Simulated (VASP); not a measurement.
# AlCu (Pm-3m) in VASP: further runs

The runs below take AlCu through single point, with r2SCAN.

All numbers are computed with VASP 6.6.1; they aren't measurements. Logs are shortened: lines on timing, memory, paths and dates and some standing lists are left out, and cuts for length are marked.

## 1. Starting point

It takes space group Pm-3m (No. 221, cubic). Conventional cell: a = 2.998 Å, b = 2.998 Å, c = 2.998 Å, α = 90.00°, β = 90.00°, γ = 90.00°. Cu (site symmetry m-3m) is surrounded by 8 Al at 2.60 Å. Around Al (site symmetry m-3m) lie 8 Cu at 2.60 Å.

The cell comes from a database or a generator and needn't be the stable form of this composition.

## 2. Single point, r2SCAN

File INCAR:

```
PREC = Accurate
ENCUT = 220
EDIFF = 1E-6
ISMEAR = -1
SIGMA = 0.1
LREAL = False
LASPH = True
NELM = 100
ALGO = Normal
ISIF = 2
LWAVE = False
LCHARG = False
METAGGA = R2SCAN
LMIXTAU = True
ADDGRID = False
```

File KPOINTS:

```
Automatic mesh
0
Gamma
  12 12 12
```

File POSCAR:

```
AlCu
1.0
    2.9975090000      0.0000000000      0.0000000000
    0.0000000000      2.9975090000      0.0000000000
    0.0000000000      0.0000000000      2.9975090000
Cu Al
1 1
Direct
    0.5000000000      0.5000000000      0.5000000000
    0.0000000000      0.0000000000      0.0000000000
```

Potentials or basis: VASP PAW PBE potentials, release 64 (Cu, Al).

Command:

```sh
$ cat potpaw_PBE.64/Cu/POTCAR potpaw_PBE.64/Al/POTCAR > POTCAR
$ mpirun -np 1 vasp_std > vasp.out
```

OUTCAR:

```text
PREC = Accurate
   ENCUT = 220
   EDIFF = 1E-6
   ISMEAR = -1
   LREAL = False
   LASPH = True
   NELM = 100
   ISIF = 2
   METAGGA = R2SCAN

 Found     84 irreducible k-points:

 Following reciprocal coordinates:
            Coordinates               Weight
  0.000000  0.000000  0.000000      1.000000
  0.083333  0.000000  0.000000      6.000000
  0.166667  0.000000  0.000000      6.000000
  0.250000  0.000000  0.000000      6.000000
  0.333333  0.000000  0.000000      6.000000
  0.416667  0.000000  0.000000      6.000000
   k-points           NKPTS =     84   k-points in BZ     NKDIM =     84   number of bands    NBANDS=     11
   number of dos      NEDOS =    301   number of ions     NIONS =      2
   total plane-waves  NPLWV =   4096
   dimension x,y,z NGX =    16 NGY =   16 NGZ =   16
   dimension x,y,z NGXF=    32 NGYF=   32 NGZF=   32
   ions per type =               1   1
   NGX,Y,Z   is equivalent  to a cutoff of   8.87,  8.87,  8.87 a.u.
   NGXF,Y,Z  is equivalent  to a cutoff of  17.75, 17.75, 17.75 a.u.
 SYSTEM =  unknown system
   PREC   = accura    normal or accurate (medium, high low for compatibility)
   ISTART =      0    job   : 0-new  1-cont  2-samecut
   ICHARG =      2    charge: 1-file 2-atom 10-const
   ISPIN  =      1    spin polarized calculation?
   LNONCOLLINEAR =      F non collinear calculations
   LSORBIT =      F    spin-orbit coupling
   LASPH  =      T    aspherical Exc in radial PAW
   ENCUT  =  220.0 eV  16.17 Ry    4.02 a.u.   3.63  3.63  3.63*2*pi/ulx,y,z
   NELM   =    100;   NELMIN=  2; NELMDL= -5     # of ELM steps
   EDIFF  = 0.1E-05   stopping-criterion for ELM
   LREAL  =      F    real-space projection
   EDIFFG = 0.1E-04   stopping-criterion for IOM
   NSW    =      0    number of steps for IOM
   IBRION =     -1    ionic relax: 0-MD 1-quasi-New 2-CG
   NFREE  =      0    steps in history (QN), initial steepest desc. (CG)
   ISIF   =      2    stress and relaxation
   ISYM   =      2    0-nonsym 1-usesym 2-fastsym
   POTIM  = 0.5000    time-step for ionic-motion
   TEBEG  =    0.0;   TEEND  =   0.0 temperature during run
   PSTRESS=    0.0 pullay stress
   NELECT =      14.0000    total number of electrons
   NUPDOWN=      -1.0000    fix difference up-down
   EMIN   =  10.00;   EMAX   =-10.00  energy-range for DOS
   EFERMI =   0.00;   METHOD = LEGACY
   ISMEAR =    -1;   SIGMA  =   0.10  broadening in eV -4-tet -1-fermi 0-gaus
   EFERMI_NEDOS =   21; number of points for ismear=-14 and -15
   IALGO  =     38    algorithm
   IMIX   =      4    mixing-type and parameters
     AMIX     =   0.40;   BMIX     =  1.00
     AMIX_MAG =   1.60;   BMIX_MAG =  1.00
  volume/ion in A,a.u.               =      13.47        90.88
  Fermi-wavevector in a.u.,A,eV,Ry     =   1.316306  2.487459 23.574307  1.732663
  Thomas-Fermi vector in A             =   2.446428
   LORBIT       =      0    0 simple, 1 ext, 2 COOP (PROOUT), +10 PAW based schemes
   METAGGA = R2SCAN    functional components
   LHFCALC =     F    Hartree Fock is set to
   AEXX    =    0.0000 exact exchange contribution
   IVDW    =     0    specifies the selected vdW correction
   LEPSILON=     F    determine dielectric tensor
   LRPA    =     F    only Hartree local field effects (RPA)
 non-spin polarized calculation
  energy-cutoff  :      220.00
  volume of cell :       26.93
 maximum number of plane-waves:       211
 NGX is ok and might be reduce to    16
   NGX =  7   NGY =  7   NGZ =  7

 number of electron      14.0000133 magnetization

 Free energy of the ion-electron system (eV)
  ---------------------------------------------------
  ext. energy  EPLUGINS =         0.00000000
  ---------------------------------------------------
  free energy    TOTEN  =       -17.21835315 eV

  energy without entropy =      -17.19996141  energy(sigma->0) =      -17.20915728

 E-fermi :   8.9973     XC(G=0): -12.3615

 val. band max:        8.9503981279   @ k =   0.3333   0.3333   0.0000
 cond. band min:       9.0129222653   @ k =   0.5000   0.5000   0.4167
 fundamental gap:      0.0625241374
 Fermi energy:         8.9973087349

 k-point     1 :       0.0000    0.0000    0.0000
  band No.  band energies     occupation
      1      -3.0544      2.00000
      2       3.8172      2.00000
      3       3.8172      2.00000
      4       4.9430      2.00000
      5       4.9430      2.00000
      6       4.9430      2.00000
      7      13.1528      0.00000
      8      13.1528      0.00000
      9      13.1528      0.00000
     10      15.4457      0.00000
     11      15.4457      0.00000

 k-point     2 :       0.0833    0.0000    0.0000
  band No.  band energies     occupation
      1      -2.9308      2.00000
      2       3.8535      2.00000
      3       3.8770      2.00000
      4       4.9485      2.00000
      5       4.9824      2.00000
      6       4.9824      2.00000
      7      11.7369      0.00000
      8      13.3025      0.00000
      9      13.3025      0.00000
     10      15.4958      0.00000
     11      16.6594      0.00000

 k-point     3 :       0.1667    0.0000    0.0000
  band No.  band energies     occupation
      1      -2.5620      2.00000
      2       3.8185      2.00000
      3       3.9167      2.00000
      4       4.8084      2.00000
      5       4.8084      2.00000
      6       4.9485      2.00000
      7       9.6731      0.00232
      8      13.7357      0.00000
      9      13.7357      0.00000
     10      15.6403      0.00000
     11      17.9628      0.00000

 k-point     4 :       0.2500    0.0000    0.0000
  band No.  band energies     occupation
      1      -1.9539      2.00000
      2       3.7142      2.00000
      3       3.9349      2.00000
      4       4.6306      2.00000
      5       4.6306      2.00000
      6       4.9328      2.00000
      7       7.8016      1.99999
      8      14.4257      0.00000
      9      14.4257      0.00000
     10      15.8520      0.00000
     11      18.8625      0.00000

 k-point     5 :       0.3333    0.0000    0.0000
  band No.  band energies     occupation
      1      -1.1183      2.00000
      2       3.2951      2.00000
      3       3.9976      2.00000
      4       4.5471      2.00000
      5       4.5471      2.00000
      6       4.9710      2.00000
      7       6.4276      2.00000
      8      15.3508      0.00000
      9      15.3508      0.00000
     10      16.1348      0.00000
     11      19.7114      0.00000

 k-point     6 :       0.4167    0.0000    0.0000
  band No.  band energies     occupation
      1      -0.0767      2.00000
      2       2.3709      2.00000
      3       4.0664      2.00000
      4       4.4862      2.00000
      5       4.4862      2.00000
      6       5.1458      2.00000
      7       5.8408      2.00000
      8      16.3949      0.00000
      9      16.4805      0.00000
     10      16.4805      0.00000
     11      19.3631      0.00000

 [... further k-points ...]

------------------------ aborting loop because EDIFF is reached ----------------------------------------

  FORCE on cell =-STRESS in cart. coord.  units (eV):
  Direction    XX          YY          ZZ          XY          YZ          ZX
  --------------------------------------------------------------------------------------
  -------------------------------------------------------------------------------------
  Total      -11.1387579    -11.1387579    -11.1387579      0.0000000      0.0000000     -0.0000000
  in kB     -662.6220120   -662.6220120   -662.6220120      0.0000000      0.0000000     -0.0000000
  external PRESSURE =    -662.6220120 kB  Pullay stress =       0.0000000 kB

 VOLUME and BASIS-vectors are now :
 -----------------------------------------------------------------------------
  energy-cutoff  :      220.00
  volume of cell :       26.93
      direct lattice vectors                 reciprocal lattice vectors
     2.997509000  0.000000000  0.000000000     0.333610341  0.000000000  0.000000000
     0.000000000  2.997509000  0.000000000     0.000000000  0.333610341  0.000000000
     0.000000000  0.000000000  2.997509000     0.000000000  0.000000000  0.333610341

 POSITION                                       TOTAL-FORCE (eV/Angst)
 -----------------------------------------------------------------------------------
      1.49875      1.49875      1.49875         0.000000      0.000000      0.000000
      0.00000      0.00000      0.00000         0.000000      0.000000      0.000000
 -----------------------------------------------------------------------------------
    total drift:                                0.000000      0.000000      0.000000

  FREE ENERGIE OF THE ION-ELECTRON SYSTEM (eV)
  ---------------------------------------------------
  free  energy   TOTEN  =       -17.2183531456 eV

  energy  without entropy=      -17.1999614065  energy(sigma->0) =      -17.20915728
```

Run time: 15 s. Hardware: 1 thread of Intel Xeon 6975P-C (Granite Rapids), shared host; peak memory 0.11 GiB.

The run converged, but a check on its numbers failed (symmetry, net force, bounds or a known fault of this set-up), so they aren't taken as properties of the crystal.

Caveat: the cutoff lies under the usual one of these potentials, so the numbers hold a large basis-set error; the pressure on the cell as given is tens of GPa; the PAW data sets were made with another functional, which shifts forces and pressure a little.

## 3. Single point, r2SCAN

Changes to INCAR since step 2:

```diff
@@ -1,3 +1,3 @@
 PREC = Accurate
-ENCUT = 220
+ENCUT = 520
 EDIFF = 1E-6
```

File KPOINTS:

```
Automatic mesh
0
Gamma
  8 8 8
```

POSCAR is that of step 2.

Potentials or basis: VASP PAW PBE potentials, release 64 (Cu, Al).

Command:

```sh
$ cat potpaw_PBE.64/Cu/POTCAR potpaw_PBE.64/Al/POTCAR > POTCAR
$ mpirun -np 1 vasp_std > vasp.out
```

Run time: 18 s. Hardware: 1 thread of Intel Xeon 6975P-C (Granite Rapids), shared host; peak memory 0.14 GiB.

The run converged, but some of its settings lie outside the range that counts as converged, so its numbers aren't taken as properties of the crystal.

What came out:

```
Free energy            : -17.8981 eV
Pressure               : -4.7 GPa
Band gap on the k mesh : none (metal or under the smearing width)
```

Caveat: the PAW data sets were made with another functional, which shifts forces and pressure a little.

## 4. Single point, r2SCAN

Changes to INCAR since step 3:

```diff
@@ -1,3 +1,3 @@
 PREC = Accurate
-ENCUT = 520
+ENCUT = 340
 EDIFF = 1E-6
```

File KPOINTS:

```
Automatic mesh
0
Gamma
  10 10 10
```

POSCAR is that of step 3.

Command:

```sh
$ cat potpaw_PBE.64/Cu/POTCAR potpaw_PBE.64/Al/POTCAR > POTCAR
$ mpirun -np 1 vasp_std > vasp.out
```

Run time: 25 s. Hardware: 1 thread of Intel Xeon 6975P-C (Granite Rapids), shared host; peak memory 0.11 GiB.

The run converged, but some of its settings lie outside the range that counts as converged, so its numbers aren't taken as properties of the crystal.

Results:

| Quantity | Value |
| --- | --- |
| Free energy | -17.8782 eV |
| Pressure | -4.6 GPa |
| Band gap on the k mesh | none (metal or under the smearing width) |

Caveat: the cutoff is under 1.25 times the usual one of these potentials, so pressure, stress and relaxed cells hold a basis-set (Pulay) error; the PAW data sets were made with another functional, which shifts forces and pressure a little.
